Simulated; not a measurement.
Theory: DFT r2SCAN, scalar-relativistic, plane waves, PAW. Settings: cutoff 500 eV, Γ-centred meshes no coarser than 0.19 Å⁻¹ for metals and 0.3 Å⁻¹ for insulators (2π included), Gaussian smearing.

These are static lattice energies at zero pressure. Only the structures computed here compete, so a lower one can exist. The k mesh leaves about 4 meV/atom of noise in metals. No run is spin-polarised.

14 distinct structures were compared, and only named types are asked about.

**Question.** Which is lower for Ca, the beta-tin or the bcc structure, and by how much?

**Answer.** The bcc structure, by 242 meV/atom. It takes 43.3 Å³/atom against 43.0.

**Question.** Which is lower for Ca, the simple hexagonal or the samarium (9R) structure, and by how much?

**Answer.** The samarium (9R) structure, by 227 meV/atom. It takes 43.4 Å³/atom against 42.9.

**Question.** Which is lower for Ca, the beta-tungsten (A15) or the simple hexagonal structure, and by how much?

**Answer.** The beta-tungsten (A15) structure, by 184 meV/atom. It takes 43.4 Å³/atom against 42.9.

Timing: 27 of the runs behind this (r2SCAN cell relaxation) took 14 s to 14 min of wall time each (median 94 s), on 1 to 4 threads of Arm Neoverse V1 (where recorded). Some hosts were shared, so the times are rough. The program was a development build.
